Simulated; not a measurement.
input.yaml

```yaml
crystal:
  lattice:
    - [3.5230114349, 0.1410502236, -0.1410502236]
    - [0.1410502236, 3.5230114349, 0.1410502236]
    - [-0.1410502236, 0.1410502236, 3.5230114349]
  atoms:
    - { symbol: Sc, position: [0.5, 0.5, 0.5] }
    - { symbol: Cd, position: [0.0, 0.0, 0.0] }
basis:
  ecutwfc: 420
kpoints:
  mp_grid: { grid: [12, 12, 12] }
hamiltonian:
  xc: pbe
scf:
  occupations: { method: gaussian, width: 0.1 }
output:
  forces: true
  stress: true
  eigenvalues: true
  write_density: true
  write_potential: true
  elf: true
  volumetric_format: npy
```

Launched with
```bash
dft run input.yaml --threads 1 --pin off --max-ram 1331MiB --backend cpu --events-out ev --progress --plain --runs-dir out
```

Theory: DFT PBE, scalar-relativistic, plane waves, PAW.

From the run's log, abridged (iterations and final results):

```
SCF iter   1: F=—  HF=-10390.671217 eV  |F-HF|=—  |Δ(HF+E_count)|=         —  Δρ=2.36e-3  dr2=1.94e-3  ethr=1.77e-3  ⟨swp⟩=3.8  Hψ=14358  notcnv=0
SCF iter   2: F=—  HF=-10390.671431 eV  |F-HF|=—  |Δ(HF+E_count)|=   2.14e-4  Δρ=1.31e-3  dr2=5.44e-4  ethr=6.27e-6  ⟨swp⟩=2.0  Hψ=5691  notcnv=0
SCF iter   3: F=—  HF=-10390.671416 eV  |F-HF|=—  |Δ(HF+E_count)|=   1.45e-5  Δρ=3.10e-4  dr2=3.77e-5  ethr=1.75e-6  ⟨swp⟩=1.8  Hψ=4056  notcnv=0
SCF iter   4: F=—  HF=-10390.671354 eV  |F-HF|=—  |Δ(HF+E_count)|=   6.21e-5  Δρ=1.03e-4  dr2=3.65e-6  ethr=1.22e-7  ⟨swp⟩=2.6  Hψ=5662  notcnv=0
SCF iter   5: F=—  HF=-10390.671355 eV  |F-HF|=—  |Δ(HF+E_count)|=   3.08e-7  Δρ=3.64e-5  dr2=5.40e-7  ethr=1.18e-8  ⟨swp⟩=2.0  Hψ=6206  notcnv=0
SCF iter   6: F=-10390.671354 eV  HF=-10390.671354 eV  |F-HF|=3.37e-9  |Δ(HF+E_count)|=   8.75e-8  Δρ=8.52e-6  dr2=2.01e-8  ethr=3.23e-10  ⟨swp⟩=7.8  Hψ=22117  notcnv=0
SCF 1 converged in 6 iterations: F = -10390.671354 eV  dr2 = 2.01e-8
SCF converged after 6 iterations
Free energy (F): -10390.671354 eV
Harris-Foulkes:  -10390.671354 eV  (|F-HF|=3.37e-9)
Internal energy: -10390.661450 eV  (E = F + TS)
E sigma→0 (E₀):  -10390.666402 eV
Entropy (-TS):   -0.009904 eV (-4.952 meV/atom)
Fermi energy:    12.691729 eV
--- Per-component energies (eV) ---
  E_band       = -564.460807
  E_kinetic    = 766.130256
  E_local      = -3981.587332  (includes V_loc(G=0)·N_el)
  E_nonlocal   = 113.281846
  E_hartree    = 1770.850228
  E_xc         = -282.664930
  E_vxc        = -352.977546  (∫ρ·V_xc dr)
  E_paw        = -5035.548057  (= ΣΔE_a)
  E_vpaw       = -651.011701  (= ΣTr[D̂ρ^β])
  E_aug_tail   = 0.000022  (compensation charges beyond the density's cutoff)
  E_ewald      = -3741.123483
  E_smearing   = -0.009904  (= −TS)
--- Forces (eV/Å), atoms counted from 1 ---
  atom   1  Sc     0.00000000     0.00000000     0.00000000
  atom   2  Cd     0.00000000     0.00000000     0.00000000
--- Stress (GPa, compression-positive) ---
        2.773393      -5.942716       5.942716
       -5.942716       2.773393      -5.942716
        5.942716      -5.942716       2.773393
  P = ⅓ Tr σ = 2.7734 GPa (27.734 kbar)
--- Band table (eV; the first three rows and the last of 189) ---
  k-point 0: bands = ["-90.0234", "-51.1178", "-51.0264", "-51.0264", "-37.2879", "-15.8887", "-15.8553", "-15.8553", "3.7689", "3.7689", "4.0214", "4.2675", "4.2675", "5.3443", "12.9073", "12.9073", "15.0365", "15.1056", "15.1056", "17.6031"]
  k-point 1: bands = ["-90.0234", "-51.1179", "-51.0266", "-51.0264", "-37.2873", "-15.8911", "-15.8598", "-15.8548", "3.7754", "3.7932", "4.0229", "4.2584", "4.2660", "5.4418", "12.8645", "12.9020", "14.8581", "14.9710", "15.0843", "17.2338"]
  k-point 2: bands = ["-90.0234", "-51.1180", "-51.0270", "-51.0264", "-37.2859", "-15.9022", "-15.8675", "-15.8534", "3.7932", "3.8568", "4.0263", "4.2336", "4.2632", "5.7357", "12.6440", "12.8864", "14.4659", "14.6745", "15.0606", "16.3782"]
  k-point 188: bands = ["-90.0231", "-51.1202", "-51.0296", "-51.0296", "-37.2654", "-15.9573", "-15.9435", "-15.9435", "3.8439", "3.8993", "3.8993", "4.4875", "4.4875", "11.0446", "11.0446", "11.4556", "13.7280", "15.6922", "15.6922", "16.7903"]
```

Self-consistency was reached.

The PBE single point behind this (2 atoms in its input) needed 16 s of wall time on one thread (processor not recorded). The program was a development build.
